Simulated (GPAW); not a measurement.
Crystal: Co.

```
Co
1.0
     2.47200    0.00000    0.00000
    -1.23600    2.14081    0.00000
     0.00000    0.00000    4.02114
Co
2
Direct
  0.66667 0.33333 0.75000
  0.33333 0.66667 0.25000
```

| Quantity | Value |
| --- | --- |
| Program | GPAW 26.7.0 |
| Task | relaxation of cell and atoms |
| Functional | PBEsol |
| Dispersion | D3(BJ) |
| Potentials or basis | PAW data sets generated in the run's folder for this functional |
| Cutoff | 600 eV |
| Basis | pw |
| k mesh | 9 × 9 × 5 |
| Occupations | fermi-dirac, width 0.05 eV |
| Spin | collinear spin, ferromagnetic start |
| Starting moments | [2.0, 2.0] μB |

At the start: pressure -12.3 GPa; volume 10.64 Å³/atom.

How do energy, volume and symmetry change on relaxing?

Over 6 steps the energy falls by 15.8 meV/atom and the volume is 10.12 Å³/atom (-4.8 %); space group P6_3/mmc (No. 194, to 0.05 Å); moment 3.03 μB per cell.

Step by step:
```
step  energy change (eV)  largest force (eV/Å)  pressure (GPa)  volume (Å³)
   1              0.0000                0.0001          -12.26        21.28
   2             -0.0203                0.0000           -8.30        20.91
   3             -0.0309                0.0000            0.66        20.20
   4             -0.0316                0.0000            0.00        20.25
   5             -0.0317                0.0000           -0.06        20.25
   6             -0.0316                0.0000           -0.07        20.25
```

Final structure:
```yaml
crystal:
  lattice:
    - [2.43488, 0.00000, 0.00000]
    - [-1.21744, 2.10867, 0.00000]
    - [0.00000, 0.00000, 3.94381]
  atoms:
    - { symbol: Co, position: [0.66667, 0.33333, 0.75000] }
    - { symbol: Co, position: [0.33333, 0.66667, 0.25000] }
```

Caveat: each step starts from the last one's moments, so a moment once lost doesn't come back; the real-space grid changes only in steps as the cell moves; pairwise dispersion overbinds metals, which lowers pressure and volume.

The PBEsol+D3(BJ) cell relaxation behind this (2 atoms in its input) took 1.8 min on one thread of Arm Neoverse V2. The host was shared with other jobs.
